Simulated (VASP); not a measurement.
# Ni: relaxed cell and band gap

Ni, Fm-3m (no. 225), 1 atom in the cell. MBEEF (libxc); PAW potentials Ni (PBE set).

## Input

INCAR.step1:
```
PREC = Accurate
ENCUT = 600
EDIFF = 1E-5
ISMEAR = 1
SIGMA = 0.1
LREAL = F
LASPH = T
GGA_COMPAT = F
ALGO = Normal
NELM = 150
ISIF = 2
LWAVE = T
LCHARG = F
ISPIN = 2
MAGMOM = 1
LORBIT = 11
LMAXMIX = 4
GGA = PE
KPAR = 2
```

INCAR.step2:
```
PREC = Accurate
ENCUT = 600
EDIFF = 1E-7
ISMEAR = 1
SIGMA = 0.1
LREAL = F
LASPH = T
GGA_COMPAT = F
ALGO = Normal
NELM = 150
ISIF = 3
LWAVE = F
LCHARG = F
ISPIN = 2
MAGMOM = 1
LORBIT = 11
LMAXMIX = 4
METAGGA = LIBXC
LIBXC1 = MGGA_X_MBEEF
LIBXC2 = GGA_C_PBE_SOL
LMIXTAU = T
IBRION = 2
EDIFFG = -0.005
NSW = 60
ISTART = 1
KPAR = 2
```

INCAR.step3, as INCAR.step2 but for:
```
- NSW = 60
- ISTART = 1
+ NSW = 40
```

INCAR.step4, as INCAR.step3 but for:
```
- ISIF = 3
- IBRION = 2
- EDIFFG = -0.005
- NSW = 40
+ ISIF = 2
+ NBANDS = 15
```

KPOINTS:
```
k-points
0
Gamma
  13 13 13
```

KPOINTS_OPT:
```
path GXWKGLUWLK,UX
8
line-mode
reciprocal
 0.0000000000  0.0000000000  0.0000000000  G
 0.5000000000  0.0000000000  0.5000000000  X

 0.5000000000  0.0000000000  0.5000000000  X
 0.5000000000  0.2500000000  0.7500000000  W

 0.5000000000  0.2500000000  0.7500000000  W
 0.3750000000  0.3750000000  0.7500000000  K

 0.3750000000  0.3750000000  0.7500000000  K
 0.0000000000  0.0000000000  0.0000000000  G

 0.0000000000  0.0000000000  0.0000000000  G
 0.5000000000  0.5000000000  0.5000000000  L

 0.5000000000  0.5000000000  0.5000000000  L
 0.6250000000  0.2500000000  0.6250000000  U

 0.6250000000  0.2500000000  0.6250000000  U
 0.5000000000  0.2500000000  0.7500000000  W

 0.5000000000  0.2500000000  0.7500000000  W
 0.5000000000  0.5000000000  0.5000000000  L

 0.5000000000  0.5000000000  0.5000000000  L
 0.3750000000  0.3750000000  0.7500000000  K

 0.6250000000  0.2500000000  0.6250000000  U
 0.5000000000  0.0000000000  0.5000000000  X
```

POSCAR.step1:
```
Ni
1.0
    0.0000000000      1.7375729330      1.7375729330
    1.7375729330      0.0000000000      1.7375729330
    1.7375729330      1.7375729330      0.0000000000
Ni
1
Direct
    0.0000000000      0.0000000000      0.0000000000
```

Commands (each step's output is kept before the next begins):
```
cat potpaw_PBE.64/Ni/POTCAR > POTCAR
cp INCAR.step1 INCAR
cp POSCAR.step1 POSCAR
mpirun -np 2 vasp_std > vasp.out
cp INCAR.step2 INCAR
mpirun -np 2 vasp_std > vasp.out
cp CONTCAR POSCAR
rm WAVECAR CHG
cp INCAR.step3 INCAR
mpirun -np 2 vasp_std > vasp.out
cp CONTCAR POSCAR
rm WAVECAR CHG
cp INCAR.step4 INCAR
mpirun -np 2 vasp_std > vasp.out
```

## Result

- Volume (Å³/atom): 10.43
- Change from the starting volume (fraction): -0.006
- Gap, path and mesh (eV): 0.00
- Moment (μB/cell): 0.74

Cell before and after relaxation:

|  | a (Å) | b (Å) | c (Å) | α (°) | β (°) | γ (°) |
|---|---|---|---|---|---|---|
| start | 2.457 | 2.457 | 2.457 | 60.00 | 60.00 | 60.00 |
| relaxed | 2.453 | 2.453 | 2.453 | 60.00 | 60.00 | 60.00 |

Limits: Only one ferromagnetic start was run, so another order may lie lower, and runs that end with different moments don't compare functionals or settings alone.

VASP 6.6.1 took 270 s on 2 cores (Intel Xeon 6975P-C (Granite Rapids)), a shared host.
